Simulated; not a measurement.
# Notes on LaBi2Au

```xyz
8
Lattice="4.6469 0.0000 0.0000 0.0000 4.6469 0.0000 0.0000 0.0000 9.9874" Properties=species:S:1:pos:R:3 pbc="T T T"
Bi    1.1617    1.1617    8.1697
Bi    3.4852    3.4852    1.8177
La    3.4852    3.4852    7.6124
La    1.1617    1.1617    2.3750
Bi    3.4852    1.1617    4.9937
Bi    1.1617    3.4852    4.9937
Au    3.4852    1.1617    0.0000
Au    1.1617    3.4852    0.0000
```

Level: PBE, no spin polarisation; 420 eV; 7×7×4 Γ-centred mesh; fermi-dirac occupations (width 0.1 eV); the program, fixed geometry.

Problem. What happens at the Fermi level?

Solution. It is a metal, with about 2.4 states/eV a cell as the mean within 0.25 eV of the Fermi level, mostly Bi p (52 %) and La d (20 %).

Problem. What do density and ELF say about some of the short contacts?

Solution. Bi–Au at 2.95 Å: least valence density 0.29 e/Å³ and ELF 0.29 there. Bi–Bi at 3.29 Å: least valence density 0.19 e/Å³ and ELF 0.34 there. Au–Au at 3.29 Å: least valence density 0.16 e/Å³ and ELF 0.17 there. Both are smooth PAW fields, read partly inside the augmentation spheres.

Problem. How is the charge shared?

Solution. Bader charges in e: La +1.37, Bi -0.48 to -0.16, Au -0.73. In the mean La gives up most and Au takes most.

Problem. Is the cell too large or too small?

Solution. The pressure is 4.0 GPa (compression positive), so with the atoms held at these fractions the cell would first expand.

Origin: a database entry at a rescaled volume. Caveats: f levels without a U or exact exchange are poorly placed.

Time and hardware: the run behind this (8 atoms in its input) took 1.8 min of wall time on one thread (processor not recorded). The program was a development build.
